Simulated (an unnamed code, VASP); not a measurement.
## ZrS: VASP beside the unnamed code

```
CELL_PARAMETERS angstrom
0.00000 2.62500 2.62500
2.62500 0.00000 2.62500
2.62500 2.62500 0.00000
ATOMIC_POSITIONS crystal
Zr 0.00000 0.00000 0.00000
S 0.50000 0.50000 0.50000
```

Alike in both runs: task single point; functional PBE; dispersion D3(BJ); k mesh 9 × 9 × 9; occupations fermi-dirac, width 0.3 eV; no spin polarisation.

|  | VASP | unnamed code |
| --- | --- | --- |
| version | VASP 6.6.1 | unnamed code |
| potentials or method | VASP PAW PBE potentials, release 64 (Zr_sv, S) | plane waves, norm-conserving potentials |
| plane-wave cutoff (eV) | 520 | 898 |
| valence electrons in the cell | 18 | 18 |

The unnamed code gave:

| Quantity | Value |
| --- | --- |
| gap on the k mesh at the Fermi level (eV) | none |
| dispersion energy (meV/atom) | -498.3 |

**Question.** What did VASP give for the same quantities?

**Answer.** gap on the k mesh at the Fermi level (eV): none; dispersion energy (meV/atom): -498.2.

A gap of «none» marks a metal or a gap that the smearing closes.
